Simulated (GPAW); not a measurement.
A run of GPAW 26.7.0 is set up as follows.

File run.py:

```python
from ase.filters import FrechetCellFilter
from ase.io import read, write
from ase.optimize import BFGS
from gpaw import GPAW, PW

atoms = read('Mo.xyz')

calc = GPAW(mode=PW(600),
            xc='MGGA_X_R2SCAN+MGGA_C_R2SCAN',
            kpts={'size': (12, 12, 12), 'gamma': True},
            occupations={'name': 'fermi-dirac', 'width': 0.05},
            nbands=16,
            convergence={'density': 1e-05, 'forces': 0.0001},
            maxiter=150,
            txt='gpaw.txt')
atoms.calc = calc
opt = BFGS(FrechetCellFilter(atoms), trajectory='relax.traj', logfile='-')
done = opt.run(fmax=0.02, steps=60)
calc.write('gs.gpw')
write('result.traj', atoms)
print('Converged:', done)
print('Cell:', atoms.cell.cellpar().round(4))
print('Volume:', round(atoms.get_volume(), 4))
print(atoms.get_scaled_positions().round(5))
```

File Mo.xyz:

```xyz
1
Lattice="-1.5838089719 1.5838089719 1.5838089719 1.5838089719 -1.5838089719 1.5838089719 1.5838089719 1.5838089719 -1.5838089719" Properties=species:S:1:pos:R:3 pbc="T T T"
Mo     0.0000000000      0.0000000000      0.0000000000
```

Potentials or basis: GPAW PAW data sets (gpaw-data 1.2.1), pw.

Run with:

```console
$ OMP_NUM_THREADS=1 python run.py
```

Question: Predict the relaxed volume.

Answer: 15.68 Å³/atom.

Question: What does it give for the relaxed cell?

Answer: a = 2.731 Å, b = 2.731 Å, c = 2.731 Å, α = 109.47°, β = 109.47°, γ = 109.47°.

Question: Estimate the space group after relaxing (to 0.05 Å).

Answer: Im-3m (No. 229).

Final structure:
```
Mo
1.0
    -1.57663    1.57663    1.57663
     1.57663   -1.57663    1.57663
     1.57663    1.57663   -1.57663
Mo
1
Direct
  0.00000 0.00000 0.00000
```

Caveat: the real-space grid changes only in steps as the cell moves; the PAW data sets were made with another functional, which shifts forces and pressure a little.

The r2SCAN cell relaxation behind this took 77 s (wall time) on one thread of Arm Neoverse V2. The host was shared, so the time is rough.
